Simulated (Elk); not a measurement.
# CeTe: Fourier components of the all-electron density

```
CELL_PARAMETERS angstrom
3.86094 0.00000 0.00000
0.00000 3.86094 0.00000
0.00000 0.00000 3.86094
ATOMIC_POSITIONS crystal
Ce 0.00000 0.00000 0.00000
Te 0.50000 0.50000 0.50000
```

Atom numbers follow the list: Ce1, Te2.

Structure from Materials Project entry mp-1008752 (possibly hypothetical), not relaxed further.

Where the f shell is localised, expect the real compound to differ from this run without U.

Runs of this kind can end on a higher state of the open shell or of the magnetic order, so this needn't be the ground state of the method.

Spin–orbit coupling is left out, though it moves levels of the heavy atoms by tenths of an eV or more.

Theory: DFT, PBE, all-electron APW+lo, Dirac cores, scalar-relativistic bands (Elk 11.2.3 with local patches).

The runs use a Γ-centred 8×8×8 k mesh, Fermi–Dirac smearing of 0.0816 eV, R·Kmax = 8 on the mean sphere radius, lmax = 10, spin-polarised from start moments Ce1 up, ending with a cell moment of 1.68 μB; no run of a second program bears this one out, and levels, gaps and moments can depend on Elk's basis and start.

|F| is in electrons for the cell listed above (2 atoms), for atoms at rest (no thermal factor, no anomalous dispersion); h k l refer to that cell's reciprocal vectors, one member of each set of equal d and |F|.

```tsv
h k l	count	d (Å)	sin θ/λ (1/Å)	F modulus (e)
1 0 0	6	3.8609	0.130	4.78
1 -1 0	12	2.7301	0.183	90.04
1 1 1	8	2.2291	0.224	4.49
0 0 2	6	1.9305	0.259	80.67
1 2 0	24	1.7267	0.290	4.17
1 -2 1	24	1.5762	0.317	74.35
0 2 -2	12	1.3650	0.366	?
0 3 0	6	1.2870	0.389	3.78
1 -2 2	24	1.2870	0.389	3.66
3 1 0	24	1.2209	0.410	65.78
1 -3 1	24	1.1641	0.430	3.69
2 -2 -2	8	1.1146	0.449	62.48
3 -2 0	24	1.0708	0.467	?
3 -1 -2	48	1.0319	0.485	59.76
0 4 0	6	0.9652	0.518	57.40
2 -2 -3	24	0.9364	0.534	3.61
4 -1 0	24	0.9364	0.534	3.68
1 1 4	24	0.9100	0.549	55.25
3 0 3	12	0.9100	0.549	55.24
1 3 -3	24	0.8858	0.564	3.60
0 2 4	24	0.8633	0.579	53.35
1 4 -2	48	0.8425	0.593	?
3 2 3	24	0.8232	0.607	51.57
4 2 2	24	0.7881	0.634	50.05
3 0 4	24	0.7722	0.648	3.41
5 0 0	6	0.7722	0.648	3.42
1 3 4	48	0.7572	0.660	48.66
5 0 -1	24	0.7572	0.660	48.69
3 -3 3	8	0.7430	0.673	3.23
5 1 -1	24	0.7430	0.673	3.31
```

Task: Fill in the row 3 -2 0.

Result: |F| = 3.68 e.

Task: Fill in the row 0 2 -2.

Result: |F| = 69.61 e.

Task: Fill in the row 1 4 -2.

Result: |F| = 3.56 e.

Task: What is F(000)?

Result: The number of electrons in the cell, 110.

The Elk run behind this (2 atoms in its input) took 3.7 min on one thread (processor not recorded). The command was `OMP_NUM_THREADS=1 elk`.
